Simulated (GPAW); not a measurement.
# AlCu3 (Fm-3m) in GPAW: convergence with convergence criteria

Aim: find how far convergence criteria must go before the results for AlCu3 settle, at RPBE. This setting moves, with any that are tied to it; all else stays.

Everything below comes from runs of GPAW 26.7.0. Logs are shortened: lines on timing, memory, paths and dates and some standing lists are left out, and cuts for length are marked. The log counts tension as positive stress, the text compression.

## 1. The structure

Symmetry: Fm-3m, No. 225, cubic system. Conventional cell: a = 5.776 Å, b = 5.776 Å, c = 5.776 Å, α = 90.00°, β = 90.00°, γ = 90.00°. Cu (site symmetry -43m) is surrounded by 4 Al at 2.50 Å and 4 Cu at 2.50 Å. Cu (site symmetry m-3m) has 8 Cu at 2.50 Å as nearest neighbours. Al (site symmetry m-3m) is surrounded by 8 Cu at 2.50 Å.

The cell comes from a database or a generator and needn't be the stable form of this composition.

## 2. With convergence criteria density=0.001 energy=0.01 eigenstates=0.0001

File run.py:

```python
from ase.dft.bandgap import bandgap
from ase.io import read, write
from ase.units import GPa
from gpaw import GPAW, PW

atoms = read('AlCu3.xyz')

calc = GPAW(mode=PW(600),
            xc='RPBE',
            kpts={'size': (6, 6, 6), 'gamma': True},
            occupations={'name': 'fermi-dirac', 'width': 0.05},
            nbands=35,
            convergence={'density': 0.001, 'energy': 0.01, 'eigenstates': 0.0001},
            maxiter=100,
            txt='gpaw.txt')
atoms.calc = calc
energy = atoms.get_potential_energy()
forces = atoms.get_forces()
stress = atoms.get_stress()
calc.write('gs.gpw')
write('result.traj', atoms)
print(f'Energy: {energy:.6f} eV')
print('Forces (eV/A):')
print(forces.round(4))
print('Stress (GPa):', (stress / GPa).round(3))
print('Fermi level:', round(calc.get_fermi_level(), 4), 'eV')
print(f'Gap: {bandgap(calc)[0]:.4f} eV, direct: {bandgap(calc, direct=True)[0]:.4f} eV')
```

File AlCu3.xyz:

```xyz
4
Lattice="0.0000000000 2.8880109880 2.8880109880 2.8880109880 0.0000000000 2.8880109880 2.8880109880 2.8880109880 0.0000000000" Properties=species:S:1:pos:R:3 pbc="T T T"
Cu     4.3320164820      4.3320164820      4.3320164820
Cu     1.4440054940      1.4440054940      1.4440054940
Cu     2.8880109880      2.8880109880      2.8880109880
Al     0.0000000000      0.0000000000      0.0000000000
```

Potentials or basis: the program's PAW data sets (release 1.2.1) made for this functional, pw.

Run with:

```console
$ OMP_NUM_THREADS=1 python run.py
```

gpaw.txt:

```text
__  _  _
 | _ |_)|_||  |
 |__||  | ||/\| - 26.7.0

Input parameters:
  mode=PW(ecut=600.0),
  convergence={'density': 0.001, 'energy': 0.01, 'eigenstates': 0.0001},
  kpts=MonkhorstPack(size=(6, 6, 6), gamma=True),
  maxiter=100,
  nbands=35,
  occupations=Occupations(name='fermi-dirac', width=0.05),
  xc=XC(name='RPBE')

Diagonalizing LCAO Hamiltonian
Converting LCAO to pw mode

                    Cu

                Cu

           Cu

       Al

Atoms  # Å, Bohr magnetons
|   | symbol |        x |        y |        z |    initial magnetic moments |
|---|--------|----------|----------|----------|-----------------------------|
| 0 |     Cu | 4.332016 | 4.332016 | 4.332016 | ( 0.0000,  0.0000,  0.0000) |
| 1 |     Cu | 1.444005 | 1.444005 | 1.444005 | ( 0.0000,  0.0000,  0.0000) |
| 2 |     Cu | 2.888011 | 2.888011 | 2.888011 | ( 0.0000,  0.0000,  0.0000) |
| 3 |     Al | 0.000000 | 0.000000 | 0.000000 | ( 0.0000,  0.0000,  0.0000) |

Unit cell  # Å
| periodic |        x |        y |        z |  lengths |    angles |
|----------|----------|----------|----------|----------|-----------|
|      yes | 0.000000 | 2.888011 | 2.888011 | 4.084264 | 60.000000 |
|      yes | 2.888011 | 0.000000 | 2.888011 | 4.084264 | 60.000000 |
|      yes | 2.888011 | 2.888011 | 0.000000 | 4.084264 | 60.000000 |

Number of symmetries: 48
Symmetry operations  # r_c * U_cc + t_c -> r_c
|    | kind |            matrix            |
|----|------|------------------------------|
|  0 |  σ   |  1, 0, 0,  1, 0,-1,  1,-1, 0 |
|  1 |  C2  |  1, 0, 0,  1,-1, 0,  1, 0,-1 |
|  2 |  E   |  1, 0, 0,  0, 1, 0,  0, 0, 1 |
|  3 |  σ   |  1, 0, 0,  0, 0, 1,  0, 1, 0 |
|  4 |  C4  |  1, 0,-1,  1, 0, 0,  1,-1, 0 |
|  5 |  S6  |  1, 0,-1,  1,-1, 0,  1, 0, 0 |
|  6 |  σ   |  1, 0,-1,  0, 1,-1,  0, 0,-1 |
|  7 |  C3  |  1, 0,-1,  0, 0,-1,  0, 1,-1 |
|  8 |  S6  |  1,-1, 0,  1, 0, 0,  1, 0,-1 |
|  9 |  C4  |  1,-1, 0,  1, 0,-1,  1, 0, 0 |
| 10 |  C3  |  1,-1, 0,  0,-1, 1,  0,-1, 0 |
| 11 |  σ   |  1,-1, 0,  0,-1, 0,  0,-1, 1 |
| 12 |  σ   |  0, 1, 0,  1, 0, 0,  0, 0, 1 |
| 13 |  C4  |  0, 1, 0,  0, 1,-1, -1, 1, 0 |
| 14 |  C3  |  0, 1, 0,  0, 0, 1,  1, 0, 0 |
| 15 |  S6  |  0, 1, 0, -1, 1, 0,  0, 1,-1 |
| 16 |  C2  |  0, 1,-1,  1, 0,-1,  0, 0,-1 |
| 17 |  σ   |  0, 1,-1,  0, 1, 0, -1, 1, 0 |
| 18 |  S4  |  0, 1,-1,  0, 0,-1,  1, 0,-1 |
| 19 |  C4  |  0, 1,-1, -1, 1, 0,  0, 1, 0 |
| 20 |  C3  |  0, 0, 1,  1, 0, 0,  0, 1, 0 |
| 21 |  σ   |  0, 0, 1,  0, 1, 0,  1, 0, 0 |
| 22 |  S6  |  0, 0, 1,  0,-1, 1, -1, 0, 1 |
| 23 |  C4  |  0, 0, 1, -1, 0, 1,  0,-1, 1 |
| 24 |  S4  |  0, 0,-1,  1, 0,-1,  0, 1,-1 |
| 25 |  C3  |  0, 0,-1,  0, 1,-1,  1, 0,-1 |
| 26 |  C2  |  0, 0,-1,  0,-1, 0, -1, 0, 0 |
| 27 |  S6  |  0, 0,-1, -1, 0, 0,  0,-1, 0 |
| 28 |  S4  |  0,-1, 1,  1,-1, 0,  0,-1, 0 |
| 29 |  C4  |  0,-1, 1,  0, 0, 1, -1, 0, 1 |
| 30 |  C2  |  0,-1, 1,  0,-1, 0,  1,-1, 0 |
| 31 |  σ   |  0,-1, 1, -1, 0, 1,  0, 0, 1 |
| 32 |  C3  |  0,-1, 0,  1,-1, 0,  0,-1, 1 |
| 33 |  S6  |  0,-1, 0,  0, 0,-1, -1, 0, 0 |
| 34 |  S4  |  0,-1, 0,  0,-1, 1,  1,-1, 0 |
| 35 |  C2  |  0,-1, 0, -1, 0, 0,  0, 0,-1 |
| 36 |  C2  | -1, 1, 0,  0, 1, 0,  0, 1,-1 |
| 37 |  S6  | -1, 1, 0,  0, 1,-1,  0, 1, 0 |
| 38 |  S4  | -1, 1, 0, -1, 0, 1, -1, 0, 0 |
| 39 |  C3  | -1, 1, 0, -1, 0, 0, -1, 0, 1 |
| 40 |  S6  | -1, 0, 1,  0, 0, 1,  0,-1, 1 |
| 41 |  C2  | -1, 0, 1,  0,-1, 1,  0, 0, 1 |
| 42 |  C3  | -1, 0, 1, -1, 1, 0, -1, 0, 0 |
| 43 |  S4  | -1, 0, 1, -1, 0, 0, -1, 1, 0 |
| 44 |  C2  | -1, 0, 0,  0, 0,-1,  0,-1, 0 |
| 45 |  i   | -1, 0, 0,  0,-1, 0,  0, 0,-1 |
| 46 |  σ   | -1, 0, 0, -1, 1, 0, -1, 0, 1 |
| 47 |  C2  | -1, 0, 0, -1, 0, 1, -1, 1, 0 |

BZ-sampling:
  Number of BZ points: 216
  Number of IBZ points: 16

  Monkhorst-Pack size: [6, 6, 6]
  Monkhorst-Pack shift: [0.08333333333333333, 0.08333333333333333, 0.08333333333333333]

K-points  # in reciprocal-cell coordinates
|     |                                coordinates |     weight |
|-----|--------------------------------------------|------------|
|   0 | (  0.00000000,   0.00000000,   0.00000000) | 0.00462963 |
|   1 | (  0.16666667,   0.16666667,   0.00000000) | 0.02777778 |
|   2 | (  0.16666667,   0.16666667,   0.16666667) | 0.03703704 |
|   3 | (  0.33333333,   0.16666667,   0.16666667) | 0.05555556 |
|   4 | (  0.33333333,   0.33333333,  -0.33333333) | 0.05555556 |
|   5 | (  0.33333333,   0.33333333,   0.00000000) | 0.02777778 |
|   6 | (  0.33333333,   0.33333333,   0.16666667) | 0.11111111 |
|   7 | (  0.33333333,   0.33333333,   0.33333333) | 0.03703704 |
|   8 | (  0.50000000,   0.33333333,  -0.33333333) | 0.11111111 |
|   9 | (  0.50000000,   0.33333333,  -0.16666667) | 0.05555556 |
| ... |                                            |            |
|  15 | (  0.50000000,   0.50000000,   0.50000000) | 0.01851852 |

Plane wave coefficients: 1639
Cutoff: 600.0 eV

Spin-components: 1 (collinear spins)
Bands:           35
Projectors:      23
Spin-degeneracy: 2
Datatype:        complex128

Density:
  Valence electrons: 36.0
  Components: 1
  Grid points: [24 24 24]
  Charge: 0.0  # |e|

Potential:
  Grid points: [24 24 24]

species:
  Cu:
    name:    Copper
    Z:       29.0
    valence: 11
    core:    18
    charge:  0.0  # [|e|]
    compensation charges:
      type: gauss
      rc: 0.33  # [Å]
      lmax: 2
    cutoffs:
      filter: 2.06  # [Å]
      core: 2.43  # [Å]
    projectors
    | kind |    occ | energy [eV] | rcut [Å] |
    |------|--------|-------------|----------|
    |   4s |  1.000 |      -4.495 |    1.164 |
    |   4p |  0.000 |      -0.718 |    1.164 |
    |   3d | 10.000 |      -4.953 |    1.058 |
    |    s |        |      22.716 |    1.164 |
    |    p |        |      26.494 |    1.164 |
    |    d |        |      22.259 |    1.058 |

    Using partial waves for Cu as LCAO basis

  Al:
    name:    Aluminium
    Z:       13.0
    valence: 3
    core:    10
    charge:  0.0  # [|e|]
    compensation charges:
      type: gauss
      rc: 0.34  # [Å]
      lmax: 2
    cutoffs:
      filter: 1.91  # [Å]
      core: 2.36  # [Å]
    projectors
    | kind |    occ | energy [eV] | rcut [Å] |
    |------|--------|-------------|----------|
    |   3s |  2.000 |      -7.732 |    1.085 |
    |   3p |  1.000 |      -2.717 |    1.085 |
    |    s |        |      19.479 |    1.085 |
    |    p |        |      24.495 |    1.085 |
    |    d |        |       0.000 |    1.085 |

    Using partial waves for Al as LCAO basis

Reference energy: -141688.011760  # eV

eigensolver:
  PPCG
  Converge bands: occupied
  niter=2

density mixing:
  MSR1-Mixer
  Pratt-step length: 0.05
  Maximum mixing coefficient: 0.75
  Old densities: 10
  SVD Regularization: 0.005
  Good broyden scale: 1.0
  Trust region scale: 1.0
  Backstep threshold: 4.0
  History deletion threshold: 6.0
  Fourier metric: weight=20.0, sigma=0.015

occupation numbers:
  Fermi-Dirac:
    width: 0.0500  # eV

poisson solver:
  ecut: 4800.0  # eV

xc functional:
  name: RPBE with 2 nearest neighbor stencil

convergence criteria:
- Maximum integral of absolute [dens]ity change: 0.001 electrons / valence electron
- Maximum [total energy] change in last 3 cyles: 0.01 eV / valence electron
- Maximum integral of absolute [eigenst]ate change: 0.0001 eV^2 / valence electron
maximum number of iterations: 100

SCF iterations
|iter     | |      energy | eigst |  dens |
|---------|-|-------------|-------|-------|
|iter:   1| |  -17.671705 | +0.51 |       |
|iter:   2| |  -15.976274 | -1.96 | -0.83 |
|iter:   3| |  -13.629686 | -1.28 | -0.93 |
|iter:   4| |  -13.577186 | -2.99 | -1.73 |
|iter:   5| |  -13.564861c| -3.33 | -1.78 |
|iter:   6| |  -13.547818c| -3.45 | -2.00 |
|iter:   7| |  -13.547612c| -5.45c| -2.89 |
|iter:   8| |  -13.547666c| -4.60c| -3.27c|

Converged in 8 steps
Energy contributions relative to reference atoms: (reference = -141688.011760)

Energy contributions:
  Kinetic:         -31.286669
  Coulomb:          26.238229
  Zero:              0.210688
  External:          0.000000
  Xc:               -8.705035
  Entropy:          -0.009755
  Spinorbit:         0.000000
  ----------------------------
  Free energy:     -13.552543
  Extrapolated:    -13.547666

dipole moment: (-9.847697, -9.847697, -9.847697)  # |e|*Ang

Fermi level: 8.894
Eigenvalues  # (at kpt = [0.000, 0.000, 0.000])
| band index |      eig [eV] | occ [0-2] |
|------------|---------------|-----------|
|          0 |        -1.748 |     2.000 |
|        ... |               |           |
|          8 |         5.095 |     2.000 |
|          9 |         6.091 |     2.000 |
|         10 |         6.091 |     2.000 |
|         11 |         6.091 |     2.000 |
|         12 |         6.252 |     2.000 |
|         13 |         6.252 |     2.000 |
[... 8 lines left out ...]
|         22 |        14.125 |     0.000 |
|         23 |        15.561 |     0.000 |
|        ... |               |           |
|         34 |        34.378 |     0.000 |

No gap
No difference between direct/indirect transitions

Forces  # eV/Ang
|        x |        y |        z |
|----------|----------|----------|
|  0.00000 |  0.00000 |  0.00000 |  # Cu   0
|  0.00000 |  0.00000 |  0.00000 |  # Cu   1
| -0.00000 | -0.00000 | -0.00000 |  # Cu   2
| -0.00000 |  0.00000 | -0.00000 |  # Al   3

Stress tensor  # eV/Ang^3
|         x |         y |         z |
|-----------|-----------|-----------|
| -0.072599 | -0.000000 | -0.000000 |
| -0.000000 | -0.072599 | -0.000000 |
| -0.000000 | -0.000000 | -0.072599 |

# Writing to gs.gpw (mode='')
```

It took 20 s on 1 thread of Intel Xeon Platinum 8488C (Sapphire Rapids), shared host; peak memory 0.18 GiB.

Results:

| Property | Result |
| --- | --- |
| Free energy | -13.5525 eV |
| Pressure | 11.6 GPa |
| Band gap on the k mesh | none (metal or under the smearing width) |

## 3. With convergence criteria default

run.py: that of step 2 with these lines changed.

```diff
@@ -12,3 +12,2 @@
             nbands=35,
-            convergence={'density': 0.001, 'energy': 0.01, 'eigenstates': 0.0001},
             maxiter=100,
```

AlCu3.xyz is that of step 2.

Potentials or basis: the program's PAW data sets (release 1.2.1) made for this functional, pw.

Run with:

```console
$ OMP_NUM_THREADS=1 python run.py
```

Wall time 31 s (1 thread of Intel Xeon Platinum 8488C (Sapphire Rapids), shared host); peak memory 0.18 GiB.

The run converged. Its results:

```yaml
Free_energy: -13.5525 eV
Pressure: 11.7 GPa
Band_gap_on_the_k_mesh: none (metal or under the smearing width)
```

## 4. With convergence criteria density=1e-05 energy=1e-05

run.py: that of step 3 with these lines changed.

```diff
@@ -12,2 +12,3 @@
             nbands=35,
+            convergence={'density': 1e-05, 'energy': 1e-05},
             maxiter=100,
```

AlCu3.xyz is that of step 3.

Run with:

```console
$ OMP_NUM_THREADS=1 python run.py
```

Run time: 26 s. Hardware: 1 thread of Intel Xeon Platinum 8488C (Sapphire Rapids), shared host; peak memory 0.18 GiB.

The run converged. Its results:

- Free energy: -13.5525 eV
- Pressure: 11.7 GPa
- Band gap on the k mesh: none (metal or under the smearing width)

## 5. With convergence criteria density=1e-05 forces=0.0001

run.py: that of step 4 with these lines changed.

```diff
@@ -12,3 +12,3 @@
             nbands=35,
-            convergence={'density': 1e-05, 'energy': 1e-05},
+            convergence={'density': 1e-05, 'forces': 0.0001},
             maxiter=100,
```

AlCu3.xyz is that of step 4.

Run with:

```console
$ OMP_NUM_THREADS=1 python run.py
```

Wall time 26 s (1 thread of Intel Xeon Platinum 8488C (Sapphire Rapids), shared host); peak memory 0.18 GiB.

The run converged. Its results:

```yaml
Free_energy: -13.5525 eV
Pressure: 11.7 GPa
Band_gap_on_the_k_mesh: none (metal or under the smearing width)
```

## 6. With convergence criteria density=1e-06 energy=1e-06 eigenstates=1e-10

run.py: that of step 5 with these lines changed.

```diff
@@ -12,3 +12,3 @@
             nbands=35,
-            convergence={'density': 1e-05, 'forces': 0.0001},
+            convergence={'density': 1e-06, 'energy': 1e-06, 'eigenstates': 1e-10},
             maxiter=100,
```

AlCu3.xyz is that of step 5.

Potentials or basis: the program's PAW data sets (release 1.2.1) made for this functional, pw.

Run with:

```console
$ OMP_NUM_THREADS=1 python run.py
```

It took 36 s on 1 thread of Intel Xeon Platinum 8488C (Sapphire Rapids), shared host; peak memory 0.18 GiB.

The run converged. Its results:

* Free energy: -13.5525 eV
* Pressure: 11.7 GPa
* Band gap on the k mesh: none (metal or under the smearing width)

## 7. Result

| convergence criteria | energy less the tightest run, at zero smearing (meV/atom) | pressure (GPa) | SCF cycles | CPU time (s) | peak memory (GiB) |
| --- | --- | --- | --- | --- | --- |
| density=0.001 energy=0.01 eigenstates=0.0001 | 0.00 | 11.63 | 8 | 20 | 0.18 |
| default | 0.00 | 11.73 | 11 | 30 | 0.18 |
| density=1e-05 energy=1e-05 | 0.00 | 11.73 | 11 | 26 | 0.18 |
| density=1e-05 forces=0.0001 | 0.00 | 11.73 | 12 | 26 | 0.18 |
| density=1e-06 energy=1e-06 eigenstates=1e-10 | 0.00 | 11.73 | 13 | 36 | 0.18 |

Against the tightest run, the energy stays within 1 meV/atom from density=0.001 energy=0.01 eigenstates=0.0001 on; the pressure stays within 0.1 GPa from default on. The tightest run that finished is the yardstick and may itself not be fully converged.

Caveats: with these Cu and Au data sets, volumes or pressures lay over 1.5 % or 2 GPa off other programs in two to four cells of ten.
